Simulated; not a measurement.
All numbers below come from an electronic-structure code, DFT PBE, scalar-relativistic, plane waves, PAW. Settings: cutoff 420 eV, Γ-centred meshes spaced at most about 0.3 Å⁻¹, and about 0.25 Å⁻¹ or finer for metals (2π included), Gaussian smearing. No spin polarisation.

Each guess is relaxed in cell and atoms at zero pressure, on a coarse mesh first where it starts far from rest and then on a converged one. The steps can't lower the symmetry of the start, but it can rise. Energies are static (0 K, no zero-point motion).

Two unrelaxed guesses for Ta3Ge:

A.

```xyz
4
Lattice="0.0000 3.2169 3.2169 3.2169 0.0000 3.2169 3.2169 3.2169 0.0000" Properties=species:S:1:pos:R:3 pbc="T T T"
Ta    1.6084    1.6084    1.6084
Ta    4.8253    4.8253    4.8253
Ta    3.2169    3.2169    3.2169
Ge    0.0000    0.0000    0.0000
```

B.

```xyz
4
Lattice="4.0518 0.0000 0.0000 0.0000 4.0518 0.0000 0.0000 0.0000 4.0518" Properties=species:S:1:pos:R:3 pbc="T T T"
Ta    2.0259    0.0000    2.0259
Ta    0.0000    2.0259    2.0259
Ta    2.0259    2.0259    0.0000
Ge    0.0000    0.0000    0.0000
```

Question: Which guess leads to the lower structure, and by how much?

Answer: B ends lower, by 174 meV/atom. A: Fm-3m at 16.6 Å³/atom → Fm-3m (BiF3 (D0_3) type) at 17.4 Å³/atom; B: Pm-3m at 16.6 Å³/atom → Pm-3m (Cu3Au (L1_2) type) at 17.4 Å³/atom. Counting Ta atoms around Ge (those within 1.25 times the shortest such distance or 1.15 times the sum of covalent radii; a plus sign parts nearer from farther groups), the end of A has Ge 8+6 and the end of B has Ge 12. End of A. Conventional cell: a = 6.532 Å. Ta on a site of symmetry -43m has 4 Ge at 2.83 Å, 4 Ta at 2.83 Å and 6 Ta at 3.27 Å; around Ta on a site of symmetry m-3m lie 8 Ta at 2.83 Å and 6 Ge at 3.27 Å; Ge is surrounded by 8 Ta at 2.83 Å and 6 Ta at 3.27 Å. End of B. Conventional cell: a = 4.111 Å. Ta is surrounded by 4 Ge at 2.91 Å and 8 Ta at 2.91 Å; Ge is surrounded by 12 Ta at 2.91 Å.

Ends held by symmetry can be saddle points. Neither end is the lowest form computed: that has space group P4_2/n (No. 86), is reached from a Materials Project cell and lies 210 meV/atom below the better end. These runs have no spin–orbit coupling, which can matter for Ta. Some candidate types were left out of the draw beforehand, so a known form may be missing.
